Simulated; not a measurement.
**CaHI, settings compared**

input.yaml:

```yaml
crystal:
  lattice:
    - [4.110533, 0.0, 0.0]
    - [0.0, 4.110533, 0.0]
    - [0.0, 0.0, 9.027826]
  atoms:
    - { symbol: Ca, position: [0.0, 0.5, 0.16] }
    - { symbol: Ca, position: [0.5, 0.0, 0.84] }
    - { symbol: H, position: [0.0, 0.0, 0.0] }
    - { symbol: H, position: [0.5, 0.5, 0.0] }
    - { symbol: I, position: [0.0, 0.5, 0.675] }
    - { symbol: I, position: [0.5, 0.0, 0.325] }
  symmetry: { tolerance: 0.0003 }
kpoints:
  mp_grid: { grid: [5, 5, 2], shift: [0, 0, 0] }
magnetization:
  spin_polarized: false
scf:
  occupations: { method: fermi_dirac }
hamiltonian:
  pseudopotentials: { kind: paw }
  xc: pbe
basis:
  ecutwfc: 420
output:
  forces: true
  stress: true
  eigenvalues: true
```

Launch command:

```bash
dft run input.yaml --threads 1 --pin off --max-ram 2560MiB --backend cpu --events-out ev --progress --plain --runs-dir out
```

Origin of the cell: a database entry, scaled a little.

The smearing width isn't typed, so it takes its default of 0.1 eV.

Output of this run (shortened):

```
Pseudopotentials: kind: paw
Pseudopotential: Ca, paw, valence charge 10, recommended cutoff 420 eV (normal), Ca.paw
Pseudopotential: H, paw, valence charge 1, recommended cutoff 420 eV (normal), H.paw
Pseudopotential: I, paw, valence charge 17, recommended cutoff 420 eV (normal), I.paw
Functional definition: PBE
  exchange = pbe_x(kappa = kappa, mu = beta*pi^2/3)
  correlation = pbe_c(beta = beta)
Crystal: 6 atoms, lattice volume = 152.538 Å³
Basis set: ecut = 420 eV, 2991 PW (Γ), exchange–correlation on 60×60×128 points (8 copies of the dense FFT grid, shifted against one another)
Bands: 34, of which v1, the nominal top of the filled ones, is band 28 counted from 1 (27 counted from 0)
Symmetry: 16 space group operations
Space group: P4/nmm (ITA 129), of the structure as read, at distance tolerance 1.6e-3 Å
[… 7 lines left out …]
Initial density: superposition of atomic densities (neutral atoms: chi_scale 0, normalization atom), corrected by the library's trained network
Functional: x = pbe(κ = 0.804, μ = 0.219515), c = pbe(β = 0.066725)
SCF iter   1: F=—  HF=-18697.732870 eV  Δρ=1.05e-3  dr2=1.65e-3
SCF iter   2: F=—  HF=-18697.733315 eV  Δρ=6.32e-4  dr2=8.09e-4
SCF iter   3: F=—  HF=-18697.733688 eV  Δρ=2.40e-4  dr2=7.06e-5
SCF iter   4: F=—  HF=-18697.733806 eV  Δρ=7.09e-5  dr2=1.71e-5
SCF iter   5: F=—  HF=-18697.733807 eV  Δρ=2.60e-5  dr2=2.35e-6
SCF iter   6: F=—  HF=-18697.733806 eV  Δρ=8.40e-6  dr2=2.75e-7
SCF iter   7: F=-18697.733806 eV  HF=-18697.733806 eV  Δρ=2.79e-6  dr2=4.40e-8
SCF 1 converged in 7 iterations: F = -18697.733806 eV  dr2 = 4.40e-8
SCF converged after 7 iterations
Free energy (F): -18697.733806 eV
Harris-Foulkes:  -18697.733806 eV  (|F-HF|=3.86e-8)
Internal energy: -18697.733806 eV  (E = F + TS)
E sigma→0 (E₀):  -18697.733806 eV
Entropy (-TS):   -0.000000 eV (-0.000 meV/atom)
Fermi energy:    6.479484 eV
--- Per-component energies (eV) ---
  E_band       = -1084.420644
  E_kinetic    = 956.628078
  E_local      = -5635.747854  (includes V_loc(G=0)·N_el)
  E_nonlocal   = -51.678239
  E_hartree    = 2616.940014
  E_xc         = -548.340116
  E_vxc        = -622.467867  (∫ρ·V_xc dr)
  E_paw        = -11350.957701  (= ΣΔE_a)
  E_vpaw       = -965.028859  (= ΣTr[D̂ρ^β])
  E_aug_tail   = -0.002090  (compensation charges beyond the density's cutoff)
  E_ewald      = -4684.575898
  E_smearing   = -0.000000  (= −TS)
  Σ components = -18697.733806   (vs F -18697.733806, Δ=0.00e0)
--- Forces (eV/Å), atoms counted from 1 ---
  atom   1  Ca     0.000000     0.000000    -0.890933
  atom   2  Ca     0.000000     0.000000     0.890933
  atom   3  H      0.000000     0.000000     0.000000
  atom   4  H      0.000000     0.000000     0.000000
  atom   5  I      0.000000     0.000000     0.040070
  atom   6  I      0.000000     0.000000    -0.040070
  max |Σ_I F_I| component: 0.0 eV/Å
--- Stress (GPa, compression-positive) ---
       -1.814326       0.000000       0.000000
        0.000000      -1.814326       0.000000
        0.000000       0.000000      -1.929649
  P = ⅓ Tr σ = -1.8528 GPa (-18.528 kbar)
```

The same input was run again with these changes:

1. `scf.occupations.width` default → 0.2
2. `hamiltonian.xc` pbe → pbesol; `basis.ecutrho_ratio` default → 4
3. `scf.n_extra_bands` default → 16; `hamiltonian.xc` pbe → lda
4. `scf.occupations.method` fermi_dirac → methfessel_paxton; `scf.occupations.width` default → 0.001; `scf.convergence.dr2_threshold` default → 1.0e-11

```json
{"run": "base", "end": "converged", "SCF iterations": "7", "P (GPa)": "-1.85", "max force component (eV/Å)": "0.891", "moment (μB)": "–", "ΔE(σ→0) (meV/atom)": "0"}
{"run": "1", "end": "converged", "SCF iterations": "7", "P (GPa)": "-1.85", "max force component (eV/Å)": "0.891", "moment (μB)": "–", "ΔE(σ→0) (meV/atom)": "0.03"}
{"run": "2", "end": "converged", "SCF iterations": "7", "P (GPa)": "-3.43", "max force component (eV/Å)": "0.833", "moment (μB)": "–", "ΔE(σ→0) (meV/atom)": "–"}
{"run": "3", "end": "converged", "SCF iterations": "7", "P (GPa)": "-4.80", "max force component (eV/Å)": "0.805", "moment (μB)": "–", "ΔE(σ→0) (meV/atom)": "–"}
{"run": "4", "end": "converged", "SCF iterations": "10", "P (GPa)": "-1.85", "max force component (eV/Å)": "0.891", "moment (μB)": "–", "ΔE(σ→0) (meV/atom)": "0.00"}
```

Energies are compared only where functional, datasets, charge and starting cell are the same.

Caveats of the base run: no spin-orbit coupling, though heavy elements are present.

Run 1: wide smearing.

The base run took 2.4 s of wall time on 1 CPU thread(s) of a shared host, from the program's own first density.
